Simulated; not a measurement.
# Os: frozen-core PAW against all-electron methods

```
CELL_PARAMETERS angstrom
2.78227 0.00000 0.00000
-1.39114 2.40952 0.00000
0.00000 0.00000 4.38325
ATOMIC_POSITIONS crystal
Os 0.33333 0.66667 0.25000
Os 0.66667 0.33333 0.75000
```

Atoms are numbered in the order listed.

The cell is the one relaxed in the Materials Project (mp-49), not relaxed further here; entries there can be hypothetical. The listed cell was then made from it by scaling, straining or moving an atom.

No spin–orbit coupling, which matters for the heavy atoms here.

Levels of theory: DFT, r2SCAN, PAW with the program's default frozen-core files, scalar-relativistic; DFT, r2SCAN, all-electron LAPW, scalar-relativistic.

For PAW: a Γ-centred 15×15×9 k mesh, Fermi–Dirac smearing of 0.05 eV, cutoff 500 eV, no spin polarisation; the PAW files were made with PBE, and the program remakes their frozen cores for this functional. LAPW targets a basis error of 0.25 meV/atom. The runs share mesh, smearing and spin set-up. Plane-wave (PAW) pressures include the program's estimate of the Pulay term.

Stress and pressure are positive in compression.

The change that made this cell: volume scaled by 1.04.

PAW results:

```tsv
quantity	PAW
pressure (GPa)	-18.12
stress xx (GPa)	-18.21
stress zz (GPa)	-17.94
```

**Question.** What does full-potential LAPW give for the same quantities?

**Answer.** 
| quantity | LAPW |
| --- | --- |
| pressure (GPa) | -18.02 |
| stress xx (GPa) | -18.11 |
| stress zz (GPa) | -17.84 |

Of two timed runs behind this (inputs of 2 atoms), the shorter took 9.7 s of wall time and the longer 99 s, on one thread (processor not recorded). The program was a development build.
